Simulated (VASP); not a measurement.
# CoPd₃: how does this run end? (phonons at the zone centre)

CoPd₃, Pm-3m (no. 221), 4 atoms in the cell. r2SCAN, zone-centre phonons; PAW potentials Pd, Co (PBE set).

INCAR:
```
SYSTEM = CoPd3
PREC     = Accurate       ! precision mode
ENCUT    = 350            ! plane-wave cutoff, eV
EDIFF    = 1E-7           ! SCF threshold, eV
ISMEAR   = 1              ! smearing method
SIGMA    = 0.2            ! smearing width, eV
LREAL    = .False.        ! projectors in reciprocal space
LASPH    = .True.         ! aspherical terms in the spheres
ALGO     = Normal         ! electronic algorithm
NELM     = 120            ! most SCF steps
LWAVE    = .False.        ! write WAVECAR
LCHARG   = .False.        ! write CHGCAR
METAGGA  = R2SCAN         ! meta-GGA
LMIXTAU  = .True.       
ISPIN    = 2              ! spin polarisation
MAGMOM   = 0 0 0 2        ! initial moments
LORBIT   = 11             ! projections on sites
LMAXMIX  = 4              ! l up to which the mixer works
IBRION   = 8              ! ionic algorithm
NFREE    = 2            
POTIM    = 0.015          ! step
NSW      = 1              ! ionic steps
ISIF     = 2              ! what is computed and relaxed
KPAR     = 4             
```

KPOINTS:
```
Automatic mesh
0
Gamma
  8 8 8
  0 0 0
```

POSCAR:
```
CoPd3
1.0
    3.8515084249      0.0000000000      0.0000000000
    0.0000000000      3.8515084249      0.0000000000
    0.0000000000      0.0000000000      3.8515084249
Pd Co
3 1
Direct
    0.5000000000      0.5000000000      0.0000000000
    0.5000000000      0.0000000000      0.5000000000
    0.0000000000      0.5000000000      0.5000000000
    0.0000000000      0.0000000000      0.0000000000
```

Commands:
```
cat potpaw_PBE.64/Pd/POTCAR potpaw_PBE.64/Co/POTCAR > POTCAR
mpirun -np 4 vasp_std > vasp.out
```

## Answer

VASP stops with «You have switched on METAGGA and linear-response routines. This combination is currently not supported. If you have selected LEPSILON=.TRUE., you can try using LCALCEPS=.TRUE. instead. In all other cases, VASP will stop. SOOO sorry».

Cause: perturbation theory with a meta-GGA.

Changes that mend it:
```
- IBRION = 8
+ IBRION = 6
```

Run times: 3 timed runs behind this (1 unconverged or failed) lasted 2.7 min to 1.9 h of wall time each, on 4 MPI ranks of AMD EPYC 7R43 (Zen 3). Of these: r2SCAN relaxation, 1.9 h. The hosts were shared, so the times are rough.
